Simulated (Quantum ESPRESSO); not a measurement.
MgRh in Quantum ESPRESSO: convergence with k mesh

MgRh:

```
CELL_PARAMETERS angstrom
3.09920 0.00000 0.00000
0.00000 3.09920 0.00000
0.00000 0.00000 3.09920
ATOMIC_POSITIONS crystal
Rh 0.49260 0.53050 0.50730
Mg 0.00880 0.01840 0.99993
```

The cell isn't the ideal one: atoms moved at random, drawn with an rms of 0.05 Å.

```yaml
Program: Quantum ESPRESSO 7.5
Task: single point
Functional: PBE
Potentials_or_basis: PseudoDojo 0.5 SR PBE stringent
Cutoff: 1197 eV
Density_cutoff: 4789 eV
k_mesh: 1 × 1 × 1
Occupations: fermi-dirac, width 0.1 eV
Spin: no spin polarisation
```

These are the settings of the first run; the series varies k mesh, with any setting tied to it.

Hardware: 1 thread of AMD EPYC 7B13 (Zen 3), on a shared host.

Task: The values tried are 1 × 1 × 1, 2 × 2 × 2, 3 × 3 × 3, 4 × 4 × 4, 5 × 5 × 5, 6 × 6 × 6, 7 × 7 × 7, 8 × 8 × 8, loosest first. From which on does the largest force stay within 0.005 eV/Å of the tightest run that finished?

Result: From 7 × 7 × 7 on.

| k mesh | energy less the tightest run, at zero smearing (meV/atom) | pressure (GPa) | largest force (eV/Å) | SCF cycles | CPU time (s) | peak memory (GiB) |
| --- | --- | --- | --- | --- | --- | --- |
| 1 × 1 × 1 | -2089.48 | -3.60 | 0.217 | 10 | 1.4 | 0.05 |
| 2 × 2 × 2 | 859.43 | 15.17 | 0.399 | 14 | 5.3 | 0.06 |
| 3 × 3 × 3 | 70.65 | 4.34 | 0.405 | 8 | 6.1 | 0.06 |
| 4 × 4 × 4 | -83.33 | 1.88 | 0.396 | 8 | 15 | 0.08 |
| 5 × 5 × 5 | 52.37 | 4.33 | 0.405 | 8 | 26 | 0.1 |
| 6 × 6 × 6 | -25.76 | 2.82 | 0.388 | 9 | 49 | 0.14 |
| 7 × 7 × 7 | -1.11 | 3.29 | 0.398 | 8 | 67 | 0.2 |
| 8 × 8 × 8 | 0.00 | 3.38 | 0.394 | 8 | 110 | 0.28 |

Against the tightest run, the pressure stays within 0.1 GPa from 7 × 7 × 7 on. Not settled before the last step: the energy (to 1 meV/atom). Meshes of other sizes hit other points, so gaps and Fermi surfaces needn't settle smoothly. The tightest run that finished is the yardstick and may itself not be fully converged.
